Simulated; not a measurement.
## IrOsRu: distorted cells

All numbers below come from an electronic-structure code, DFT PBEsol, scalar-relativistic, plane waves, PAW.

Settings: cutoff 420 eV, Γ-centred mesh 18×18×6 on the computed 3-atom cell, Gaussian smearing of 0.10 eV; no spin polarisation.

Reference cell:

```
Ru Os Ir
1.0
     2.72726    0.00000    0.00000
    -1.36363    2.36187    0.00000
     0.00000    0.00000    6.67351
Ru Os Ir
1 1 1
Direct
  0.33333 0.66667 0.66111
  0.66667 0.33333 0.33812
  0.00000 0.00000 0.00077
```

Each variant moves atoms of this cell by the vectors given, if any (Å), and then applies a symmetric strain (tensor components, Cartesian axes). The reference cell isn't relaxed at this level. Energies are per atom at zero smearing, counted from the lowest variant. Pressure is positive in compression.

1. strain (xx yy zz yz xz xy, %) 1.58 1.58 7.58 0.00 0.00 0.00; moves: Ru1 (0.000, 0.000, -0.085); Os2 (0.000, 0.000, 0.038); Ir3 (0.000, 0.000, 0.046)
2. strain (xx yy zz yz xz xy, %) 4.09 4.09 2.59 0.00 0.00 0.00; moves: Ru1 (0.000, 0.000, 0.079); Os2 (0.000, 0.000, -0.013); Ir3 (0.000, 0.000, -0.066)
3. no strain; moves: Ir3 (0.000, 0.090, 0.000)
4. strain (xx yy zz yz xz xy, %) -1.61 -1.61 4.39 0.00 0.00 0.00; moves: Ru1 (0.000, 0.000, 0.301); Os2 (0.000, 0.000, 0.010); Ir3 (0.000, 0.000, -0.311)
5. no strain; moves: Ru1 (0.225, 0.000, 0.000)
6. strain (xx yy zz yz xz xy, %) -2.57 -2.57 3.43 0.00 0.00 0.00; moves: Ru1 (0.000, 0.000, 0.131); Os2 (0.000, 0.000, -0.112); Ir3 (0.000, 0.000, -0.019)
7. strain (xx yy zz yz xz xy, %) -0.98 -0.98 -9.98 0.00 0.00 0.00; moves: Ru1 (0.000, 0.000, 0.023); Os2 (0.000, 0.000, -0.082); Ir3 (0.000, 0.000, 0.059)
8. strain (xx yy zz yz xz xy, %) -0.92 -0.92 -3.92 0.00 0.00 0.00; moves: Ru1 (0.000, 0.000, 0.126); Os2 (0.000, 0.000, -0.211); Ir3 (0.000, 0.000, 0.085)

| variant | ΔE (meV/atom) | P (GPa) | largest force (eV/Å) | gap on mesh (eV) | space group |
| --- | --- | --- | --- | --- | --- |
| 1 | 291.4 | -35.23 | 0.16 | 0 | P3m1 |
| 2 | ? | ? | ? | ? | ? |
| 3 | ? | ? | ? | ? | ? |
| 4 | 819.9 | 18.71 | 10.43 | 0 | P3m1 |
| 5 | 29.8 | -12.28 | 0.97 | 0 | P1 |
| 6 | 110.5 | -2.72 | 1.68 | 0 | P3m1 |
| 7 | 393.0 | 50.00 | 4.18 | 0 | P3m1 |
| 8 | 336.1 | 23.23 | 7.22 | 0 | P3m1 |

**Question.** Give the withheld rows.

**Answer.**
| variant | ΔE (meV/atom) | P (GPa) | largest force (eV/Å) | gap on mesh (eV) | space group |
| --- | --- | --- | --- | --- | --- |
| 2 | 310.5 | -38.59 | 1.26 | 0 | P3m1 |
| 3 | 0.0 | -13.36 | 0.35 | 0 | Cm |

Spin-orbit coupling is left out, which matters for the bands of heavy elements.

Time and hardware: 8 timed runs behind this (PBEsol single point; inputs of 3 atoms) took 9.1 to 43 s of wall time each (median 11 s), on one thread (processor not recorded). Launch command: `dft run input.yaml --threads 1 --pin off --max-ram 1331MiB --backend cpu --events-out ev --progress --plain --runs-dir out`. The program was a development build.
